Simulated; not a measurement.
**RuAs$_{2}$: how the free axis answers a strain**

RuAs$_{2}$, Pnnm, a = 5.392 Å, b = 6.127 Å, c = 2.950 Å. The structure is a COD entry; whether it is the stable form wasn't checked. The program: LDA, PAW, 420 eV, Γ-centred 8×6×12 mesh on 6 atoms, Gaussian smearing 0.02 eV; no spin polarisation. Series: uniaxial strain along a, with b, c and atoms relaxed; x is the strain in per cent. y is the change of c in per cent of 2.950 Å.

| x (%) | y (%) |
| --- | --- |
| -4.5 | 1.83 |
| -3.0 | 1.16 |
| -1.5 | ? |
| 0.0 | 0.00 |
| 1.5 | -0.52 |
| 3.0 | -0.97 |

Task: Fit y = c1 x + c2 x² to the other rows, say what c1 measures, and predict the missing y.

Result: Least squares on the rows shown. y = −0.3567 x + 0.01090 x². So −c1 = 0.357 is Poisson's ratio for this pair of axes. Along b the same runs (not shown) give 0.25. At x = -1.5 the fit asked for gives 0.56 %. The run gave 0.55 %, so the fit is 0.01 % too high, within twice the rms miss on the fitted rows (0.007 %).

Cost: 12 of the runs behind this (inputs of 6 atoms) needed 47 s to 3.7 min of wall time each (median 91 s), on one thread of Arm Neoverse V1 or Arm Neoverse V2. The hosts were shared, so the times are rough. The program was a development build.
